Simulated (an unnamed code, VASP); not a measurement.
## Two plane-wave programs on GeSe

The input INCAR:

```
PREC = Accurate
ENCUT = 520
EDIFF = 1E-7
ISMEAR = 0
SIGMA = 0.03
LREAL = F
LASPH = T
NELM = 100
ALGO = Normal
ISIF = 2
LWAVE = F
LCHARG = F
NBANDS = 17
```

Contents of KPOINTS:

```
Automatic mesh
0
Gamma
  10 10 10
```

The input POSCAR:

```
GeSe
1.0
    0.0000000000      2.7583078106      2.7583078106
    2.7583078106      0.0000000000      2.7583078106
    2.7583078106      2.7583078106      0.0000000000
Ge Se
1 1
Direct
    0.0000000000      0.0000000000      0.0000000000
    0.5000000000      0.5000000000      0.5000000000
```

Input for the unnamed code:

```yaml
crystal:
  lattice:
    - [0.0, 2.7583078106, 2.7583078106]
    - [2.7583078106, 0.0, 2.7583078106]
    - [2.7583078106, 2.7583078106, 0.0]
  atoms:
    - { symbol: Ge, position: [0.0, 0.0, 0.0] }
    - { symbol: Se, position: [0.5, 0.5, 0.5] }
basis:
  ecutwfc: 420
kpoints:
  mp_grid: { grid: [10, 10, 10] }
hamiltonian:
  xc: lda
scf:
  occupations: { method: gaussian, width: 0.03 }
output:
  forces: true
  stress: true
  eigenvalues: true
```

Measurements of this composition are mostly on another form, of space group No. 62.

Alike in both runs: task single point; functional LDA; k mesh 10 × 10 × 10; occupations gaussian, width 0.03 eV; no spin polarisation.

|  | VASP | unnamed code |
| --- | --- | --- |
| version | VASP 6.6.1 | unnamed code |
| potentials or method | VASP PAW LDA potentials, release 64 (Ge_d, Se) | scalar-relativistic, plane waves, PAW |
| plane-wave cutoff (eV) | 520 | 420 |
| valence electrons in the cell | 20 | 30 |

|  | VASP | unnamed code | unnamed code less VASP |
| --- | --- | --- | --- |
| gap on the k mesh at the Fermi level (eV) | 0.35 | 0.34 | -0.011 |
| least direct gap on the mesh (eV) | 0.35 | 0.34 | -0.011 |
| pressure (GPa) | 0.1 | 0.0 | -0.13 |

The two sets of potentials don't hold the same shells in valence.

A k mesh can miss the band edges.
